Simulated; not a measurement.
## CaMg: what symmetry allows forces and stress to be

```
Ca Mg
1.0
     3.69264    0.00000    0.00000
     0.00000    5.80957    0.00000
     0.00000    0.00000    5.98930
Ca Mg
2 2
Direct
  0.00000 0.00000 0.09322
  0.50000 0.50000 0.90678
  0.50000 0.00000 0.58497
  0.00000 0.51549 0.41503
```

Computed with an electronic-structure code, DFT PBE, scalar-relativistic, plane waves, PAW.

Settings: cutoff 420 eV, Γ-centred mesh 10×6×6 on the computed 4-atom cell, Gaussian smearing of 0.10 eV; no spin polarisation.

This distorted cell has space group Pm, with 2 operations.

**Question.** Without a calculation: in which directions can each atom feel a force?

**Answer.** A force must be left unchanged by every operation that keeps its atom in place, so it lies in the space that those operations leave fixed. Atoms that the group maps onto each other feel forces of one size.
| atom | site symmetry | operations at the site | equivalent to atom | allowed force (Cartesian) |
| --- | --- | --- | --- | --- |
| Ca1 | m | 2 | 1 | in the plane normal to (1.00, 0.00, 0.00) |
| Ca2 | m | 2 | 2 | in the plane normal to (1.00, 0.00, 0.00) |
| Mg3 | m | 2 | 3 | in the plane normal to (1.00, 0.00, 0.00) |
| Mg4 | m | 2 | 4 | in the plane normal to (1.00, 0.00, 0.00) |

That leaves 8 independent force components of 12, tied by 2 conditions that the forces sum to zero, so 6 remain. A relaxation in this cell that keeps the symmetry moves the atoms in these directions alone.

**Question.** And the stress tensor?

**Answer.** It must be invariant under the point group, which leaves 4 independent components: xz, xy vanish.

**Question.** Do the computed values obey this?

**Answer.** Yes. Forces (eV/Å):
```
Ca1  0.000  0.071  0.051
Ca2  0.000  0.012 -0.057
Mg3  0.000  0.022  0.048
Mg4  0.000 -0.104 -0.042
```

Stress (GPa, compression positive, xx yy zz yz xz xy): 0.64 0.01 -0.49 -0.22 0.00 0.00. The program imposes the same operations on density, forces and stress, so this confirms the analysis and is no independent test of the calculation.

The PBE single point behind this (4 atoms in its input) took 92 s on one thread (processor not recorded). The command was `dft run input.yaml --threads 1 --pin off --max-ram 1331MiB --backend cpu --events-out ev --progress --plain --runs-dir out`. The program was a development build.
